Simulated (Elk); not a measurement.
## Momentum density of BaZrO3 (Pm-3m)

```yaml
crystal:
  lattice:
    - [4.19134, 0.00000, 0.00000]
    - [0.00000, 4.19134, 0.00000]
    - [0.00000, 0.00000, 4.19134]
  atoms:
    - { symbol: Ba, position: [0.00000, 0.00000, 0.00000] }
    - { symbol: Zr, position: [0.50000, 0.50000, 0.50000] }
    - { symbol: O, position: [0.00000, 0.50000, 0.50000] }
    - { symbol: O, position: [0.50000, 0.00000, 0.50000] }
    - { symbol: O, position: [0.50000, 0.50000, 0.00000] }
```

Computed, not measured; unless marked otherwise by LDA, all-electron APW+lo in Elk 11.2.3 with local patches, scalar-relativistic. k mesh 6×6×6, Fermi-Dirac smearing of 0.027 eV, RKmax 7.5. Cell and positions are as listed in the database, not relaxed.

The momentum density of the 50 electrons in bands (cores left out) is summed up to 8 bohr⁻¹ and integrated over planes: J(p) = ∬ ρ(p) d²p⊥, in electrons a cell per bohr⁻¹, impulse approximation, no correlation correction.

Question: What are the directional profiles (Cartesian directions)?

Answer: 

```json
{"p (bohr⁻¹)": "0.00", "J[100]": "18.510", "J[110]": "18.474", "J[111]": "18.315"}
{"p (bohr⁻¹)": "0.25", "J[100]": "18.149", "J[110]": "18.096", "J[111]": "17.896"}
{"p (bohr⁻¹)": "0.50", "J[100]": "16.695", "J[110]": "16.250", "J[111]": "16.525"}
{"p (bohr⁻¹)": "0.75", "J[100]": "13.457", "J[110]": "13.503", "J[111]": "13.789"}
{"p (bohr⁻¹)": "1.00", "J[100]": "9.574", "J[110]": "10.416", "J[111]": "10.070"}
{"p (bohr⁻¹)": "1.25", "J[100]": "6.830", "J[110]": "6.764", "J[111]": "6.762"}
{"p (bohr⁻¹)": "1.50", "J[100]": "4.976", "J[110]": "4.517", "J[111]": "4.575"}
{"p (bohr⁻¹)": "1.75", "J[100]": "3.344", "J[110]": "3.352", "J[111]": "3.392"}
{"p (bohr⁻¹)": "2.00", "J[100]": "2.575", "J[110]": "2.641", "J[111]": "2.654"}
{"p (bohr⁻¹)": "2.25", "J[100]": "2.101", "J[110]": "2.172", "J[111]": "2.149"}
{"p (bohr⁻¹)": "2.50", "J[100]": "1.774", "J[110]": "1.780", "J[111]": "1.780"}
{"p (bohr⁻¹)": "2.75", "J[100]": "1.503", "J[110]": "1.501", "J[111]": "1.491"}
{"p (bohr⁻¹)": "3.00", "J[100]": "1.271", "J[110]": "1.246", "J[111]": "1.252"}
{"p (bohr⁻¹)": "3.25", "J[100]": "1.052", "J[110]": "1.044", "J[111]": "1.050"}
{"p (bohr⁻¹)": "3.50", "J[100]": "0.865", "J[110]": "0.873", "J[111]": "0.870"}
{"p (bohr⁻¹)": "3.75", "J[100]": "0.718", "J[110]": "0.719", "J[111]": "0.715"}
{"p (bohr⁻¹)": "4.00", "J[100]": "0.594", "J[110]": "0.582", "J[111]": "0.581"}
```

Question: How many electrons have |p| along the first direction under 4 bohr⁻¹, and how large is the anisotropy?

Answer: Twice the area under J[100] is 47.22 (the cutoff trims the planes, and the coarse grid in p adds an error of a per cent or so) of 50; the rest lies at higher momentum, in the tails that orthogonality to the cores and any tightly bound shells give, or beyond the cutoff. Against J[100], the largest difference is J[110] − J[100] near p = 1.00, 0.842, or 4.6 % of J(0).

Question: What does TB-mBJ change at p = 0?

Answer: J[100](0) goes from 18.510 to 18.279.

Known limits: this read-out of Elk was held against a second program or published values on a few crystals only; momentum cutoff trims the tails of tight shells.

Run times: two timed runs behind this (inputs of 5 atoms) took 2 min of wall time each, on 2 threads of Arm Neoverse V2. Launch command: `OMP_NUM_THREADS=2 elk`. The hosts were shared, so the times are rough.
